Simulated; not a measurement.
MnGa₄: how the k-point mesh moves the results

Method: DFT PBE, scalar-relativistic, plane waves, PAW.

```
Mn Ga
1.0
    -2.77186    2.77186    2.77186
     2.77186   -2.77186    2.77186
     2.77186    2.77186   -2.77186
Mn Ga
1 4
Direct
  0.00000 0.00000 0.00000
  0.00000 0.00000 0.50000
  0.00000 0.50000 0.00000
  0.50000 0.00000 0.00000
  0.50000 0.50000 0.50000
```

```
plane-wave cutoff                               : 420 eV
occupation rule                                 : Gaussian smearing, 0.1 eV
list of starting moments (μB, in atom order)    : 0.69 0 0 0 0
check for lower electronic states after the SCF : on
```

The atoms stay fixed while the k-point mesh is varied. ΔE is the energy extrapolated to zero smearing, less that of the reference run (16×16×16). The cell isn't necessarily relaxed at this level. The meshes are Γ-centred. Pressure is positive in compression.

Times are rough; the reference took 52 s on 1 thread of Intel(R) Xeon(R) 6975P-C (Granite Rapids) (shared host), peak memory 0.92 GiB.

(1) Tried: 1×1×1, 2×2×2, 4×4×4, 6×6×6, 8×8×8, 10×10×10, 12×12×12, 14×14×14, 16×16×16. From which k-point mesh on does the energy per atom stay within 100, 10 and 1 meV of the reference?

The check for lower electronic states wasn't made in the run 1×1×1. Moments started parallel; other magnetic orders weren't tried and can lie lower.

## Answers

(1) 2×2×2 for 100 meV, 4×4×4 for 10 meV, 6×6×6 for 1 meV. The reference itself isn't shown to be converged.

| mesh | ΔE (meV/atom) | P (GPa) | cell moment (μB) | irreducible points | wall time (s) |
| --- | --- | --- | --- | --- | --- |
| 1×1×1 | 2492 | 24.12 | -4.73 | 1 | 3.5 |
| 2×2×2 | -71.7 | 0.74 | 0.25 | 3 | 1.6 |
| 4×4×4 | 2.59 | 3.11 | 0.89 | 8 | 3.4 |
| 6×6×6 | -0.81 | 2.70 | 0.48 | 16 | 6.1 |
| 8×8×8 | -0.17 | 2.85 | 0.68 | 29 | 10 |
| 10×10×10 | 0.59 | 2.78 | 0.58 | 47 | 18 |
| 12×12×12 | -0.21 | 2.85 | 0.65 | 72 | 27 |
| 14×14×14 | 0.32 | 2.83 | 0.62 | 104 | 35 |
| 16×16×16 | 0.00 | 2.82 | 0.63 | 145 | 52 |